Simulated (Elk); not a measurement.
# FeO (I4/mmm) in Elk: bands dos with TB-mBJ

Aim: the bands dos of FeO with TB-mBJ.

All numbers are computed with Elk 11.2.3 (patched build); they aren't measurements. Logs are shortened: lines on timing, memory, paths and dates and some standing lists are left out, and cuts for length are marked.

### 1 The structure

It takes space group I4/mmm (No. 139, tetragonal). The conventional cell has a = 3.204 Å, b = 3.204 Å, c = 4.167 Å, α = 90.00°, β = 90.00°, γ = 90.00°. Around Fe (site symmetry 4/mmm) lie 6 O at 2.08 to 2.27 Å. O (site symmetry 4/mmm) is surrounded by 6 Fe at 2.08 to 2.27 Å.

The cell comes from a database or a generator and needn't be the stable form of this composition.

### 2 Bands dos, TB-mBJ, collinear spin, ferromagnetic start

elk.in

```
tasks
  0
  21
  10

xctype
  100 208 12

rgkmax
  8.0

gmaxvr
  14.0

lmaxapw
  10

lmaxo
  10

nrmtscf
  1.5

nempty
  12

epsengy
  1e-05

maxscl
  120

stype
  3

swidth
  0.001837466

spinpol
  .true.

reducebf
  0.5

mixtype
  1

beta0
  0.15

metagga
  .true.

wplot
  200 100 1
  -0.6 0.5

plot1d
  11 80
  0.0 0.0 0.0
  0.0 0.0 0.5
  -0.2956711885 0.2956711885 0.5
  -0.3978355942 0.3978355942 0.3978355942
  0.0 0.0 0.0
  0.5 0.5 -0.5
  0.3978355942 0.6021644058 -0.3978355942
  0.0 0.5 0.0
  0.25 0.25 0.25
  0.5 0.5 -0.2956711885
  0.5 0.5 -0.5

sppath
  './'

avec
  -3.02753667390 3.02753667390 3.93704076267
  3.02753667390 -3.02753667390 3.93704076267
  3.02753667390 3.02753667390 -3.93704076267

atoms
  2
  'Fe.in'
  1
  0.0000000000 0.0000000000 0.0000000000   0.000 0.000 3.000
  'O.in'
  1
  0.5000000000 0.5000000000 0.0000000000   0.000 0.000 0.000

ngridk
  12 12 12
```

Fe.in

```
 'Fe'                                       : spsymb
 'iron'                                     : spname
  -26.0000                                  : spzn
   101799.2075                              : spmass
  0.392232E-06    2.1400    41.3132    500    : rminsp, rmt, rmaxsp, nrmt
  10                                        : nstsp
   1   0   1   2.00000  T                   : nsp, lsp, ksp, occsp, spcore
   2   0   1   2.00000  T
   2   1   1   2.00000  T
   2   1   2   4.00000  T
   3   0   1   2.00000  F
   3   1   1   2.00000  F
   3   1   2   4.00000  F
   3   2   2   4.00000  F
   3   2   3   2.00000  F
   4   0   1   2.00000  F
   1                                        : apword
    0.1500   0  F                           : apwe0, apwdm, apwve
   0                                        : nlx
   6                                        : nlorb
   0   2                                    : lorbl, lorbord
    0.1500   0  F                           : lorbe0, lorbdm, lorbve
    0.1500   1  F
   1   2                                    : lorbl, lorbord
    0.1500   0  F                           : lorbe0, lorbdm, lorbve
    0.1500   1  F
   2   2                                    : lorbl, lorbord
    0.1500   0  F                           : lorbe0, lorbdm, lorbve
    0.1500   1  F
   0   2                                    : lorbl, lorbord
    0.1500   0  F                           : lorbe0, lorbdm, lorbve
   -3.4344   0  T
   1   2                                    : lorbl, lorbord
    0.1500   0  F                           : lorbe0, lorbdm, lorbve
   -2.1817   0  T
   2   2                                    : lorbl, lorbord
    0.1500   0  F                           : lorbe0, lorbdm, lorbve
   -0.2816   0  T
```

O.in

```
 'O'                                        : spsymb
 'oxygen'                                   : spname
  -8.00000                                  : spzn
   29165.12205                              : spmass
  0.707107E-06    1.6100    30.4661    300    : rminsp, rmt, rmaxsp, nrmt
   4                                        : nstsp
   1   0   1   2.00000  T                   : nsp, lsp, ksp, occsp, spcore
   2   0   1   2.00000  F
   2   1   1   2.00000  F
   2   1   2   2.00000  F
   1                                        : apword
    0.1500   0  F                           : apwe0, apwdm, apwve
   0                                        : nlx
   3                                        : nlorb
   0   2                                    : lorbl, lorbord
    0.1500   0  F                           : lorbe0, lorbdm, lorbve
    0.1500   1  F
   1   2                                    : lorbl, lorbord
    0.1500   0  F                           : lorbe0, lorbdm, lorbve
    0.1500   1  F
   0   2                                    : lorbl, lorbord
    0.1500   0  F                           : lorbe0, lorbdm, lorbve
   -0.8727   0  T
```

Potentials or basis: APW+lo.

Run with:

```sh
$ OMP_NUM_THREADS=2 elk
```

INFO.OUT:

```text
┌─────────────────────────┐
│ Elk code version 11.2.3 │
└─────────────────────────┘

All units are atomic (Hartree, Bohr, etc.)

┌─────────────────────────────────────────────────┐
│ Ground-state run starting from atomic densities │
└─────────────────────────────────────────────────┘

Lattice vectors :
  -3.027536674       3.027536674       3.937040763
   3.027536674      -3.027536674       3.937040763
   3.027536674       3.027536674      -3.937040763

Reciprocal lattice vectors :
 -0.3107305134E-16   1.037672865      0.7979578681
   1.037672865     -0.3107305134E-16  0.7979578681
   1.037672865       1.037672865      0.2045538348E-16

Unit cell volume      :    144.3473210
Brillouin zone volume :    1.718426167

Muffin-tin inner radius fraction :   0.1000000000E-01

Nuclei treated as point charges

Species : 1 (Fe)
 parameters loaded from : Fe.in
 name : iron
 nuclear charge    :   -26.00000000
 electronic charge :    26.00000000
 atomic mass :    101799.2075
 muffin-tin radius :    2.140000000
 number of radial points in muffin-tin :   1497
 inner part over the whole radius :   0.9928102685E-02
 number on inner part of muffin-tin    :    981
 approximate nuclear radius :   0.7160107270E-04
 number of mesh points to nuclear radius :    344
 atomic positions (lattice), magnetic fields (Cartesian) :
  1 :   0.00000000  0.00000000  0.00000000    0.00000000  0.00000000  3.00000000

Species : 2 (O)
 parameters loaded from : O.in
 name : oxygen
 nuclear charge    :   -8.000000000
 electronic charge :    8.000000000
 atomic mass :    29165.12205
 muffin-tin radius :    1.610000000
 number of radial points in muffin-tin :    897
 inner part over the whole radius :   0.9894495284E-02
 number on inner part of muffin-tin    :    581
 approximate nuclear radius :   0.5115538663E-04
 number of mesh points to nuclear radius :    188
 atomic positions (lattice), magnetic fields (Cartesian) :
  1 :   0.50000000  0.50000000  0.00000000    0.00000000  0.00000000  0.00000000

Total number of atoms per unit cell :    2
Total muffin-tin volume :    58.53258353
 ratio of muffin-tin to unit cell volume :   0.4054982325

Spin treatment :
 spin-polarised
 global magnetic field (Cartesian) :    0.000000000       0.000000000       0.000000000
 collinear magnetisation in z-direction

[... 47 lines left out ...]
 meta-GGA
 potential-only functional

Smearing type :    3
 Fermi-Dirac
Smearing width :   0.1837466000E-02
Effective electronic temperature (K) :    580.2258717

Mixing type :    1
 Adaptive linear mixing

Kohn-Sham potential initialised from atomic data

┌──────────────────────────────┐
│ Self-consistent loop started │
└──────────────────────────────┘

┌─────────────────┐
│ Loop number : 1 │
└─────────────────┘

Energies :
 Fermi                       :    -0.85004036368817
 sum of occupied eigenvalues :     -861.86654759916
 electron kinetic            :      1413.2487759089
 core electron kinetic       :      1204.1024590949
 Coulomb                     :     -2740.8348270124
 Coulomb potential           :     -2026.7466543937
 nuclear-nuclear             :     -230.60071035034
 electron-nuclear            :     -3000.2603624723
 Madelung                    :     -1727.4614998155
 xc potential                :     -248.34843909398
 xc effective B-field        :    -0.10923875504828E-01
 external B-field            :      0.0000000000000
 exchange                    :      0.0000000000000
 correlation                 :      0.0000000000000
 electron entropic           :    -0.12390307118495E-02
[... 25 lines left out ...]
Moments :
 interstitial                :   0.4723670318E-02
 muffin-tins
  species : 1 (Fe)
   atom 1                    :  -0.6573217090E-01
  species : 2 (O)
   atom 1                    :  -0.1474914394
 total in muffin-tins        :  -0.2132236103
 total moment                :  -0.2084999400

Tran-Blaha '09 constant c :    1.734317982

┌─────────────────┐
│ Loop number : 2 │
└─────────────────┘

Energies :
 Fermi                       :     0.14316308430539
 sum of occupied eigenvalues :     -802.61467814343
 electron kinetic            :      1372.5125580149
 core electron kinetic       :      1224.2593176274
 Coulomb                     :     -2662.4826995109
 Coulomb potential           :     -2081.9171920387
 nuclear-nuclear             :     -230.60071035034
 electron-nuclear            :     -2788.5457734122
 Madelung                    :     -1621.5241034916
 xc potential                :     -92.899577565309
 xc effective B-field        :    -0.36704354102105
 external B-field            :      0.0000000000000
 exchange                    :      0.0000000000000
 correlation                 :      0.0000000000000
 electron entropic           :    -0.42238997774637E-03
[... 25 lines left out ...]
Moments :
 interstitial                :  -0.4255791880
 muffin-tins
  species : 1 (Fe)
   atom 1                    :   -3.959608085
  species : 2 (O)
   atom 1                    :  -0.6308413556E-01
 total in muffin-tins        :   -4.022692220
 total moment                :   -4.448271408

Tran-Blaha '09 constant c :    1.325532790

RMS change in Kohn-Sham potential (target) :    56.80058176     (   1000000.000    )
Absolute change in total energy (target)   :    37.61672625     (  0.1000000000E-05)

[... 25 loops left out; their totals and residuals stand in TOTENERGY.OUT and RMSDVS.OUT ...]

┌──────────────────┐
│ Loop number : 28 │
└──────────────────┘

Energies :
 Fermi                       :     0.34450218944177
 sum of occupied eigenvalues :     -776.54925574132
 electron kinetic            :      1370.1677610517
 core electron kinetic       :      1215.9348602274
 Coulomb                     :     -2653.2288709829
 Coulomb potential           :     -2059.1406500501
 nuclear-nuclear             :     -230.60071035034
 electron-nuclear            :     -2793.0056453216
 Madelung                    :     -1623.6585459578
 xc potential                :     -87.110760536861
 xc effective B-field        :    -0.46560620588064
 external B-field            :      0.0000000000000
 exchange                    :      0.0000000000000
 correlation                 :      0.0000000000000
 electron entropic           :    -0.95829297054009E-07
[... 25 lines left out ...]
Moments :
 interstitial                :  -0.8242543465E-01
 muffin-tins
  species : 1 (Fe)
   atom 1                    :   -3.660223505
  species : 2 (O)
   atom 1                    :  -0.2573524499
 total in muffin-tins        :   -3.917575955
 total moment                :   -4.000001390

Tran-Blaha '09 constant c :    1.395507186

RMS change in Kohn-Sham potential (target) :   0.1008785189E-01 (   1000000.000    )
Absolute change in total energy (target)   :   0.1707358024E-06 (  0.1000000000E-05)

Convergence targets achieved

┌──────────────────┐
│ Loop number : 29 │
└──────────────────┘

Energies :
 Fermi                       :     0.34450217068705
 sum of occupied eigenvalues :     -776.54925646885
 electron kinetic            :      1370.1677610129
 core electron kinetic       :      1215.9348597266
 Coulomb                     :     -2653.2288715876
 Coulomb potential           :     -2059.1406496359
 nuclear-nuclear             :     -230.60071035034
 electron-nuclear            :     -2793.0056469326
 Madelung                    :     -1623.6585467697
 xc potential                :     -87.110761645215
 xc effective B-field        :    -0.46560620134532
 external B-field            :      0.0000000000000
 exchange                    :      0.0000000000000
 correlation                 :      0.0000000000000
 electron entropic           :    -0.95828901021719E-07
[... 25 lines left out ...]
Moments :
 interstitial                :  -0.8242560492E-01
 muffin-tins
  species : 1 (Fe)
   atom 1                    :   -3.660223537
  species : 2 (O)
   atom 1                    :  -0.2573522474
 total in muffin-tins        :   -3.917575785
 total moment                :   -4.000001390

Tran-Blaha '09 constant c :    1.395507186

┌──────────────────────────────┐
│ Self-consistent loop stopped │
└──────────────────────────────┘

Wrote STATE.OUT
```

It took 69 min on 2 threads of Arm Neoverse V1, shared host; peak memory 0.53 GiB.

Results:

| Item | Value |
| --- | --- |
| Band gap on the k mesh | 0.89 eV, indirect (least direct gap 0.90 eV) |
| Band gap along the path | 0.88 eV, indirect (least direct gap 0.90 eV) |
| Net moment | -4.00 μB per cell |
| Site moments | Fe -3.66; O -0.26 μB |

Levels at the corners of the path, in eV from the valence-band top:
Spin up:
| point | band 6 | band 7 | band 8 | band 9 | band 10 | band 11 | band 12 | band 13 |
| --- | --- | --- | --- | --- | --- | --- | --- | --- |
| Γ | -3.28 | -2.83 | -2.83 | -0.76 | 1.27 | 2.06 | 2.06 | 2.92 |
| X | -5.93 | -4.24 | -3.59 | -0.02 | 0.88 | 2.09 | 3.61 | 4.97 |
| Y | -5.47 | -5.02 | -4.40 | -0.72 | 2.42 | 2.84 | 3.55 | 5.59 |
| S | -5.70 | -4.89 | -4.06 | -1.12 | 2.41 | 3.35 | 3.40 | 5.53 |
| Γ | -3.28 | -2.83 | -2.83 | -0.76 | 1.27 | 2.06 | 2.06 | 2.92 |
| Z | -5.93 | -4.03 | -4.03 | -1.79 | 2.30 | 3.53 | 3.53 | 5.15 |
| S1 | -5.70 | -4.89 | -4.06 | -1.12 | 2.41 | 3.35 | 3.40 | 5.53 |
| N | -6.80 | -4.66 | -4.01 | -0.12 | 3.25 | 3.32 | 3.96 | 6.18 |
| P | -5.42 | -5.10 | -5.10 | -0.01 | 2.92 | 2.92 | 3.13 | 5.04 |
| Y1 | -5.47 | -5.02 | -4.40 | -0.72 | 2.42 | 2.84 | 3.55 | 5.59 |
| Z | -5.93 | -4.03 | -4.03 | -1.79 | 2.30 | 3.53 | 3.53 | 5.15 |
Spin down:
| point | band 10 | band 11 | band 12 | band 13 | band 14 | band 15 | band 16 | band 17 |
| --- | --- | --- | --- | --- | --- | --- | --- | --- |
| Γ | -3.34 | -3.34 | -2.81 | -1.89 | 1.97 | 17.95 | 18.11 | 18.11 |
| X | -3.20 | -2.85 | -2.32 | -1.29 | 7.44 | 10.23 | 12.40 | 16.63 |
| Y | -2.87 | -2.82 | -1.82 | -1.44 | 9.14 | 10.68 | 11.32 | 13.59 |
| S | -2.84 | -2.77 | -2.08 | -1.67 | 8.55 | 10.69 | 11.25 | 15.70 |
| Γ | -3.34 | -3.34 | -2.81 | -1.89 | 1.97 | 17.95 | 18.11 | 18.11 |
| Z | -2.89 | -2.89 | -2.72 | -2.42 | 7.69 | 11.23 | 11.84 | 16.11 |
| S1 | -2.84 | -2.77 | -2.08 | -1.67 | 8.55 | 10.69 | 11.25 | 15.70 |
| N | -2.66 | -1.43 | -0.42 | -0.30 | 6.21 | 10.10 | 13.84 | 15.65 |
| P | -2.63 | -2.36 | -1.53 | -1.29 | 9.75 | 10.42 | 10.42 | 14.32 |
| Y1 | -2.87 | -2.82 | -1.82 | -1.44 | 9.14 | 10.68 | 11.32 | 13.59 |
| Z | -2.89 | -2.89 | -2.72 | -2.42 | 7.69 | 11.23 | 11.84 | 16.11 |

States per cell in windows of 0.5 eV (zero at the valence-band top; states under -8 eV left out):
```csv
from (eV),up,down,Fe1_d_down,Fe1_d_up,O2_p_down,O2_p_up,Fe1_s_down,Fe1_p_down
-8.0,0.00,0.00,0.00,0.00,0.00,0.00,0.00,0.00
-7.5,0.00,0.10,0.02,0.00,0.04,0.00,0.01,0.00
-7.0,0.03,0.32,0.06,0.00,0.14,0.01,0.02,0.00
-6.5,0.35,0.61,0.12,0.02,0.27,0.18,0.02,0.01
-6.0,0.44,0.70,0.21,0.02,0.30,0.22,0.00,0.01
-5.5,0.31,0.88,0.27,0.02,0.39,0.17,0.00,0.01
-5.0,0.51,0.29,0.09,0.05,0.13,0.29,0.00,0.00
-4.5,0.69,0.09,0.04,0.06,0.03,0.42,0.00,0.00
-4.0,0.57,0.18,0.12,0.04,0.03,0.36,0.00,0.00
-3.5,0.09,0.67,0.56,0.00,0.06,0.06,0.00,0.00
-3.0,0.01,1.30,1.12,0.00,0.10,0.01,0.00,0.00
-2.5,0.00,0.70,0.54,0.00,0.09,0.00,0.00,0.00
-2.0,0.01,0.70,0.55,0.01,0.09,0.00,0.00,0.00
-1.5,0.05,0.91,0.70,0.04,0.14,0.00,0.00,0.00
-1.0,0.24,0.52,0.32,0.20,0.16,0.01,0.00,0.00
-0.5,0.58,0.04,0.02,0.52,0.01,0.02,0.00,0.00
0.0,0.12,0.00,0.00,0.11,0.00,0.00,0.00,0.00
0.5,0.01,0.00,0.00,0.00,0.00,0.00,0.00,0.00
1.0,0.05,0.00,0.00,0.04,0.00,0.00,0.00,0.00
1.5,0.15,0.00,0.00,0.12,0.00,0.01,0.00,0.00
2.0,0.64,0.00,0.00,0.53,0.00,0.02,0.00,0.00
2.5,0.69,0.01,0.00,0.58,0.00,0.04,0.00,0.00
3.0,1.04,0.01,0.00,0.91,0.00,0.05,0.00,0.00
3.5,0.43,0.02,0.00,0.37,0.00,0.02,0.01,0.00
4.0,0.04,0.03,0.00,0.02,0.00,0.00,0.00,0.00
4.5,0.13,0.03,0.00,0.09,0.01,0.01,0.01,0.00
5.0,0.54,0.06,0.00,0.42,0.01,0.02,0.01,0.00
5.5,0.33,0.06,0.00,0.26,0.01,0.02,0.01,0.00
6.0,0.09,0.08,0.00,0.05,0.01,0.01,0.01,0.01
6.5,0.11,0.13,0.00,0.02,0.02,0.02,0.02,0.01
7.0,0.09,0.11,0.00,0.01,0.02,0.02,0.02,0.01
7.5,0.10,0.13,0.00,0.01,0.02,0.02,0.02,0.01
```

Caveat: no other magnetic states were tried; this is a model potential without an energy functional, so only levels have meaning; the moments came out against the seed fields; their overall sign has no meaning; a cell with one magnetic atom can't hold antiferromagnetic order, which such compounds often take.
